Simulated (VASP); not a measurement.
# CdCl2 (R-3m) in VASP: notebook

Aim: see how the results for CdCl2 move with the level of theory and the settings. Levels: PBE, PBE+U. Tasks: single point.

Everything below comes from runs of VASP 6.6.1. Logs are shortened: lines on timing, memory, paths and dates and some standing lists are left out, and cuts for length are marked.

## (1) The crystal as given

It takes space group R-3m (No. 166, trigonal). Conventional cell: a = 3.853 Å, b = 3.853 Å, c = 17.458 Å, α = 90.00°, β = 90.00°, γ = 120.00°. Cd (site symmetry -3m) has 6 Cl at 2.66 Å as nearest neighbours. Cl (site symmetry 3m) has 3 Cd at 2.66 Å as nearest neighbours.

## (2) Single point, PBE

Input file INCAR:

```
  PREC = Accurate
  ENCUT = 520
  EDIFF = 1E-6
  ISMEAR = 0
  SIGMA = 0.1
  LREAL = F
  LASPH = T
  NELM = 100
  ALGO = Fast
  ISIF = 2
  LWAVE = F
  LCHARG = F
  GGA = PE
  NBANDS = 20
```

Input file KPOINTS:

```
Automatic mesh
0
Gamma
  6 6 6
```

Input file POSCAR:

```
CdCl2
1.0
    1.9267278752      1.1123968574      5.8192110649
   -1.9267278752      1.1123968574      5.8192110649
    0.0000000000     -2.2247937148      5.8192110649
Cd Cl
1 2
Direct
    0.0000000000      0.0000000000      0.0000000000
    0.7500000000      0.7500000000      0.7500000000
    0.2500000000      0.2500000000      0.2500000000
```

Potentials or basis: VASP PAW PBE potentials, release 64 (Cd, Cl).

Command:

```bash
> cat potpaw_PBE.64/Cd/POTCAR potpaw_PBE.64/Cl/POTCAR > POTCAR
> mpirun -np 1 vasp_std > vasp.out
```

OUTCAR:

```text
PREC = Accurate
   ENCUT = 520
   EDIFF = 1E-6
   ISMEAR = 0
   LREAL = F
   LASPH = T
   NELM = 100
   ISIF = 2
   GGA = PE

 ion  position               nearest neighbor table
   1  0.000  0.000  0.000-   2 2.66   3 2.66   2 2.66   2 2.66   3 2.66   3 2.66
   2  0.750  0.750  0.750-   1 2.66   1 2.66   1 2.66
   3  0.250  0.250  0.250-   1 2.66   1 2.66   1 2.66

  LATTYP: Found a trigonal (rhomboedric) cell.
 ALAT       =     6.2300019656
 COS(alpha) =     0.8087090652

  Lattice vectors:

 A1 = (   1.9267278752,   1.1123968574,   5.8192110649)
 A2 = (  -1.9267278752,   1.1123968574,   5.8192110649)
 A3 = (   0.0000000000,  -2.2247937148,   5.8192110649)

Analysis of symmetry for initial positions (statically):
=====================================================================
 Subroutine PRICEL returns:
 Original cell was already a primitive cell.

 Routine SETGRP: Setting up the symmetry group for a
 trigonal (rhombohedral) supercell.

 Subroutine GETGRP returns: Found 12 space group operations
 (whereof 12 operations were pure point group operations)
 out of a pool of 12 trial point group operations.

The static configuration has the point symmetry D_3d.

Analysis of symmetry for dynamics (positions and initial velocities):
=====================================================================
 Subroutine PRICEL returns:
 Original cell was already a primitive cell.

 Routine SETGRP: Setting up the symmetry group for a
 trigonal (rhombohedral) supercell.

 Subroutine GETGRP returns: Found 12 space group operations
 (whereof 12 operations were pure point group operations)
 out of a pool of 12 trial point group operations.

The dynamic configuration has the point symmetry D_3d.

 Subroutine INISYM returns: Found 12 space group operations
 (whereof 12 operations are pure point group operations),
 and found     1 'primitive' translations

----------------------------------------------------------------------------------------

                                     Primitive cell

  volume of cell :      74.8334

  direct lattice vectors                    reciprocal lattice vectors
     1.926727875  1.112396857  5.819211065     0.259507327  0.149826625  0.057281533
    -1.926727875  1.112396857  5.819211065    -0.259507327  0.149826625  0.057281533
     0.000000000 -2.224793715  5.819211065     0.000000000 -0.299653250  0.057281533

  length of vectors
     6.230001966  6.230001966  6.230001966     0.305079079  0.305079079  0.305079079

  position of ions in fractional coordinates (direct lattice)
     0.000000000  0.000000000  0.000000000
     0.750000000  0.750000000  0.750000000
     0.250000000  0.250000000  0.250000000

  ion indices of the primitive-cell ions
   primitive index   ion index
                 1           1
                 2           2
                 3           3

----------------------------------------------------------------------------------------

 KPOINTS: Automatic mesh

Automatic generation of k-mesh.
 Grid dimensions read from file:
 generate k-points for:    6    6    6

 Generating k-lattice:

  Cartesian coordinates                     Fractional coordinates (reciprocal lattice)
     0.043251221  0.024971104  0.009546922     0.166666667  0.000000000  0.000000000
    -0.043251221  0.024971104  0.009546922     0.000000000  0.166666667  0.000000000
     0.000000000 -0.049942208  0.009546922     0.000000000  0.000000000  0.166666667

  Length of vectors
     0.050846513  0.050846513  0.050846513

  Shift w.r.t. Gamma in fractional coordinates (k-lattice)
     0.000000000  0.000000000  0.000000000

 Subroutine IBZKPT returns following result:
 ===========================================

 Found     32 irreducible k-points:

 Following reciprocal coordinates:
            Coordinates               Weight
  0.000000  0.000000  0.000000      1.000000
  0.166667  0.000000  0.000000      6.000000
  0.333333 -0.000000  0.000000      6.000000
  0.500000  0.000000 -0.000000      3.000000
  0.166667  0.166667  0.000000      6.000000
  0.333333  0.166667  0.000000     12.000000
[... 16 lines left out ...]
  0.500000  0.500000  0.166667      6.000000
 -0.333333  0.500000  0.166667     12.000000
 [... further k-points ...]
   k-points           NKPTS =     32   k-points in BZ     NKDIM =     32   number of bands    NBANDS=     20
   number of dos      NEDOS =    301   number of ions     NIONS =      3
   total plane-waves  NPLWV = 110592
   dimension x,y,z NGX =    48 NGY =   48 NGZ =   48
   dimension x,y,z NGXF=    96 NGYF=   96 NGZF=   96
   ions per type =               1   2
   NGX,Y,Z   is equivalent  to a cutoff of  12.81, 12.81, 12.81 a.u.
   NGXF,Y,Z  is equivalent  to a cutoff of  25.62, 25.62, 25.62 a.u.
 SYSTEM =  unknown system
   PREC   = accura    normal or accurate (medium, high low for compatibility)
   ISTART =      0    job   : 0-new  1-cont  2-samecut
   ICHARG =      2    charge: 1-file 2-atom 10-const
   ISPIN  =      1    spin polarized calculation?
   LNONCOLLINEAR =      F non collinear calculations
   LSORBIT =      F    spin-orbit coupling
   LASPH  =      T    aspherical Exc in radial PAW
   ENCUT  =  520.0 eV  38.22 Ry    6.18 a.u.  11.58 11.58 11.58*2*pi/ulx,y,z
   NELM   =    100;   NELMIN=  2; NELMDL= -5     # of ELM steps
   EDIFF  = 0.1E-05   stopping-criterion for ELM
   LREAL  =      F    real-space projection
   EDIFFG = 0.1E-04   stopping-criterion for IOM
   NSW    =      0    number of steps for IOM
   IBRION =     -1    ionic relax: 0-MD 1-quasi-New 2-CG
   NFREE  =      0    steps in history (QN), initial steepest desc. (CG)
   ISIF   =      2    stress and relaxation
   ISYM   =      2    0-nonsym 1-usesym 2-fastsym
   POTIM  = 0.5000    time-step for ionic-motion
   TEBEG  =    0.0;   TEEND  =   0.0 temperature during run
   PSTRESS=    0.0 pullay stress
   NELECT =      26.0000    total number of electrons
   NUPDOWN=      -1.0000    fix difference up-down
   EMIN   =  10.00;   EMAX   =-10.00  energy-range for DOS
   EFERMI =   0.00;   METHOD = LEGACY
   ISMEAR =     0;   SIGMA  =   0.10  broadening in eV -4-tet -1-fermi 0-gaus
   EFERMI_NEDOS =   21; number of points for ismear=-14 and -15
   IALGO  =     68    algorithm
   IMIX   =      4    mixing-type and parameters
     AMIX     =   0.40;   BMIX     =  1.00
     AMIX_MAG =   1.60;   BMIX_MAG =  1.00
  volume/ion in A,a.u.               =      24.94       168.33
  Fermi-wavevector in a.u.,A,eV,Ry     =   1.150891  2.174868 18.021592  1.324550
  Thomas-Fermi vector in A             =   2.287552
   LORBIT       =      0    0 simple, 1 ext, 2 COOP (PROOUT), +10 PAW based schemes
   GGA     = PE    functional components
   LHFCALC =     F    Hartree Fock is set to
   AEXX    =    0.0000 exact exchange contribution
   IVDW    =     0    specifies the selected vdW correction
   LEPSILON=     F    determine dielectric tensor
   LRPA    =     F    only Hartree local field effects (RPA)
 non-spin polarized calculation
 RMM-DIIS sequential band-by-band and
 Gauss-broadening in eV      SIGMA  =   0.10
  energy-cutoff  :      520.00
  volume of cell :       74.83
 maximum number of plane-waves:      2036
 NGX is ok and might be reduce to    48
   NGX = 23   NGY = 23   NGZ = 23

 number of electron      25.9999998 magnetization

 Free energy of the ion-electron system (eV)
  ---------------------------------------------------
  ext. energy  EPLUGINS =         0.00000000
  ---------------------------------------------------
  free energy    TOTEN  =        -7.64549540 eV

  energy without entropy =       -7.64549540  energy(sigma->0) =       -7.64549540

 E-fermi :   0.1644     XC(G=0):  -8.8508

 val. band max:       -0.2961547577   @ k =   0.5000   0.5000  -0.0000
 cond. band min:       3.1118726521   @ k =   0.0000   0.0000   0.0000
 fundamental gap:      3.4080274098
 Fermi energy:         0.1644275579

 k-point     1 :       0.0000    0.0000    0.0000
  band No.  band energies     occupation
      1     -14.0339      2.00000
      2     -13.3138      2.00000
      3      -6.8318      2.00000
      4      -6.8318      2.00000
      5      -6.6799      2.00000
      6      -6.4314      2.00000
[... 12 lines left out ...]
     19      11.5494      0.00000
     20      11.5495      0.00000

 k-point     2 :       0.1667    0.0000    0.0000
  band No.  band energies     occupation
      1     -13.9160      2.00000
      2     -13.3246      2.00000
      3      -6.7850      2.00000
      4      -6.7548      2.00000
      5      -6.6036      2.00000
      6      -6.4544      2.00000
[... 12 lines left out ...]
     19      11.1096      0.00000
     20      11.8568      0.00000

 k-point     3 :       0.3333   -0.0000    0.0000
  band No.  band energies     occupation
      1     -13.6553      2.00000
      2     -13.3537      2.00000
      3      -6.7351      2.00000
      4      -6.6705      2.00000
      5      -6.4863      2.00000
      6      -6.3985      2.00000
[... 12 lines left out ...]
     19      10.2011      0.00000
     20      11.4087      0.00000

 k-point     4 :       0.5000    0.0000   -0.0000
  band No.  band energies     occupation
      1     -13.4882      2.00000
      2     -13.3950      2.00000
      3      -6.7342      2.00000
      4      -6.6824      2.00000
      5      -6.4777      2.00000
      6      -6.3149      2.00000
[... 12 lines left out ...]
     19      10.3509      0.00000
     20      11.5037      0.00000

 k-point     5 :       0.1667    0.1667    0.0000
  band No.  band energies     occupation
      1     -13.9052      2.00000
      2     -13.3378      2.00000
      3      -6.7844      2.00000
      4      -6.7477      2.00000
      5      -6.6061      2.00000
      6      -6.4542      2.00000
[... 12 lines left out ...]
     19      11.0543      0.00000
     20      11.7800      0.00000

 k-point     6 :       0.3333    0.1667    0.0000
  band No.  band energies     occupation
      1     -13.7098      2.00000
      2     -13.3613      2.00000
      3      -6.7357      2.00000
      4      -6.6362      2.00000
      5      -6.5198      2.00000
      6      -6.4622      2.00000
[... 12 lines left out ...]
     19      10.7659      0.00000
     20      11.2442      0.00000

 k-point     7 :       0.5000    0.1667   -0.0000
  band No.  band energies     occupation
      1     -13.4958      2.00000
      2     -13.3878      2.00000
      3      -6.6888      2.00000
      4      -6.6100      2.00000
      5      -6.4738      2.00000
      6      -6.3847      2.00000
[... 12 lines left out ...]
     19      10.3629      0.00000
     20      11.4778      0.00000
[... 277 lines left out ...]
 k-point    20 :       0.5000    0.3333    0.1667
  band No.  band energies     occupation
      1     -13.6495      2.00000
      2     -13.4256      2.00000
      3      -6.7289      2.00000
      4      -6.6552      2.00000
      5      -6.5097      2.00000
      6      -6.4700      2.00000
[... 12 lines left out ...]
     19      10.4334      0.00000
     20      11.4732      0.00000

 k-point    21 :      -0.3333    0.3333    0.1667
  band No.  band energies     occupation
      1     -13.4665      2.00000
      2     -13.4160      2.00000
      3      -6.6821      2.00000
      4      -6.6132      2.00000
      5      -6.4655      2.00000
      6      -6.3904      2.00000
[... 12 lines left out ...]
     19      10.5235      0.00000
     20      11.8068      0.00000

 k-point    22 :      -0.1667    0.3333    0.1667
  band No.  band energies     occupation
      1     -13.5059      2.00000
      2     -13.3776      2.00000
      3      -6.6924      2.00000
      4      -6.6073      2.00000
      5      -6.4473      2.00000
      6      -6.3812      2.00000
[... 12 lines left out ...]
     19      10.5090      0.00000
     20      11.6456      0.00000

 k-point    23 :       0.5000    0.5000    0.1667
  band No.  band energies     occupation
      1     -13.5665      2.00000
      2     -13.4454      2.00000
      3      -6.7283      2.00000
      4      -6.6670      2.00000
      5      -6.4621      2.00000
      6      -6.4254      2.00000
[... 12 lines left out ...]
     19      10.1526      0.00000
     20      11.7850      0.00000

 k-point    24 :      -0.3333    0.5000    0.1667
  band No.  band energies     occupation
      1     -13.4511      2.00000
      2     -13.4307      2.00000
      3      -6.6808      2.00000
      4      -6.6135      2.00000
      5      -6.4447      2.00000
      6      -6.3949      2.00000
[... 12 lines left out ...]
     19      10.5757      0.00000
     20      12.2150      0.00000

 [... further k-points ...]

------------------------ aborting loop because EDIFF is reached ----------------------------------------

  FORCE on cell =-STRESS in cart. coord.  units (eV):
  Direction    XX          YY          ZZ          XY          YZ          ZX
  --------------------------------------------------------------------------------------
  -------------------------------------------------------------------------------------
  Total        0.7825969      0.7825969      0.7043526      0.0000000     -0.0000000      0.0000000
  in kB       16.7553383     16.7553383     15.0801336      0.0000000     -0.0000000      0.0000000
  external PRESSURE =      16.1969367 kB  Pullay stress =       0.0000000 kB

 VOLUME and BASIS-vectors are now :
 -----------------------------------------------------------------------------
  energy-cutoff  :      520.00
  volume of cell :       74.83
      direct lattice vectors                 reciprocal lattice vectors
     1.926727875  1.112396857  5.819211065     0.259507327  0.149826625  0.057281533
    -1.926727875  1.112396857  5.819211065    -0.259507327  0.149826625  0.057281533
     0.000000000 -2.224793715  5.819211065     0.000000000 -0.299653250  0.057281533

 POSITION                                       TOTAL-FORCE (eV/Angst)
 -----------------------------------------------------------------------------------
      0.00000      0.00000      0.00000         0.000000     -0.000000      0.000000
      0.00000      0.00000     13.09322        -0.000000      0.000000     -0.059831
      0.00000      0.00000      4.36441        -0.000000     -0.000000      0.059831
 -----------------------------------------------------------------------------------
    total drift:                               -0.000000      0.000000      0.000000

  FREE ENERGIE OF THE ION-ELECTRON SYSTEM (eV)
  ---------------------------------------------------
  free  energy   TOTEN  =        -7.6454954008 eV

  energy  without entropy=       -7.6454954008  energy(sigma->0) =       -7.64549540
```

Run time: 69 s. Hardware: 1 thread of AMD EPYC 9R45 (Zen 5), shared host; peak memory 0.29 GiB.

Results:

| Item | Value |
| --- | --- |
| Free energy | -7.6455 eV |
| Pressure | 1.6 GPa |
| Largest force | 0.060 eV/Å |
| Band gap on the k mesh | 3.41 eV, indirect (least direct gap 3.60 eV) |

Forces in eV/Å, atoms in the order of the input:
```
Cd   0.000  0.000  0.000
Cl   0.000  0.000 -0.060
Cl   0.000  0.000  0.060
```

Stress tensor (GPa, compression positive):
```
1.68 0.00 0.00
0.00 1.68 0.00
0.00 0.00 1.51
```

[end of part 1 of 2]
